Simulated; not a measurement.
Nb2AsC: the effect of Hubbard term

The system is Nb2AsC.

```
Nb As C
1.0
     3.35724    0.00000    0.00000
    -1.67862    2.90746    0.00000
     0.00000    0.00000   11.93196
Nb As C
4 2 2
Direct
  0.33333 0.66667 0.09467
  0.66667 0.33333 0.59467
  0.66667 0.33333 0.90533
  0.33333 0.66667 0.40533
  0.33333 0.66667 0.75000
  0.66667 0.33333 0.25000
  0.00000 0.00000 0.00000
  0.00000 0.00000 0.50000
```

The cell comes from a database or a generator and needn't be the stable form of this composition.

Alike in all runs:

- Program: an electronic-structure code
- Task: band structure
- Functional: PBEsol
- Potentials or basis: built-in PAW
- Cutoff: 420 eV (not typed: the program's choice for these potentials)
- k mesh: 9 × 9 × 3
- Occupations: fermi-dirac, width 0.05 eV
- Spin: no spin polarisation
- Path: [["G", "M", "K", "G", "A", "L", "H", "A"], ["L", "M"], ["K", "H"]]
- Points for each segment of the path: 10
- Hubbard projectors: ortho-atomic (the default)
- Double counting: fll (the default)

Question: One run gave: pressure -6.1 GPa; largest force 0.44 eV/Å. Which Hubbard term did it use?
A. Nb d U = 4 eV
B. none
C. Nb d U = 8 eV
D. Nb d U = 2 eV
E. Nb d U = 5 eV

Answer: A.

```tsv
Hubbard term	pressure (GPa)	largest force (eV/Å)
none	-7.9	0.36
Nb d U = 1 eV	-7.5	0.38
Nb d U = 2 eV	-7.1	0.40
Nb d U = 3 eV	-6.6	0.42
Nb d U = 4 eV	-6.1	0.44
Nb d U = 5 eV	-5.5	0.46
Nb d U = 6 eV	-4.7	0.48
Nb d U = 8 eV	-2.3	0.44
```

Caveats: the PAW data sets come from PBE, with cores solved anew for the run's functional, which leaves a small shift of forces and pressure; U without spin polarisation on a metal has little footing (some runs); the U is typed as a test and isn't derived for this compound (some runs).

Wall times with 8 atoms in the input: PBEsol+U band structure (7 runs), 9.6 to 14 s each; PBEsol band structure, 12 s. They ran on 4 threads of Arm Neoverse V2. Launch command: `dft run input.yaml --threads 4 --pin off --max-ram 11264MiB --backend cpu --events-out ev --progress --plain --runs-dir out`. This isn't a like-for-like benchmark. The hosts were shared, so the times are rough. The program was a development build.
